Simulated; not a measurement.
All numbers below come from DFT PBE, scalar-relativistic, plane waves, PAW. Settings: cutoff 420 eV, Γ-centred meshes spaced at most about 0.3 Å⁻¹, and about 0.25 Å⁻¹ or finer for metals (2π included), Gaussian smearing. No spin polarisation.

Temperature and zero-point effects are left out.

Two forms of Mo3Ir were relaxed alike.

A.

```xyz
4
Lattice="-1.9605 1.9605 4.0315 1.9605 -1.9605 4.0315 1.9605 1.9605 -4.0315" Properties=species:S:1:pos:R:3 pbc="T T T"
Mo    0.0000    0.0000    4.0315
Mo    1.9605    0.0000    2.0157
Mo    0.0000    1.9605    2.0157
Ir    0.0000    0.0000    0.0000
```

B.

```xyz
8
Lattice="4.9897 0.0000 0.0000 0.0000 4.9897 0.0000 0.0000 0.0000 4.9897" Properties=species:S:1:pos:R:3 pbc="T T T"
Mo    2.4949    1.2474    0.0000
Mo    2.4949    3.7423    0.0000
Mo    1.2474    0.0000    2.4949
Mo    3.7423    0.0000    2.4949
Mo    0.0000    2.4949    1.2474
Mo    0.0000    2.4949    3.7423
Ir    2.4949    2.4949    2.4949
Ir    0.0000    0.0000    0.0000
```

Task: Which form is favoured at zero pressure, and by what margin per atom?

Result: B is lower, by 127 meV/atom. A has the TiAl3 (D0_22) type, space group I4/mmm (No. 139), 15.5 Å³/atom and no gap on its mesh; B has the A15 type, space group Pm-3n (No. 223), 15.5 Å³/atom and no gap. Counting all near atoms (those within 1.25 times the shortest distance at each site; a plus sign parts nearer from farther groups), A has Mo 12, Ir 12 and B has Mo 2+12, Ir 12. Origin: A, invented; B, reached from a Materials Project cell.

Spin–orbit coupling, which can matter for Ir, is left out. Cells relaxed within their symmetry can be saddle points.
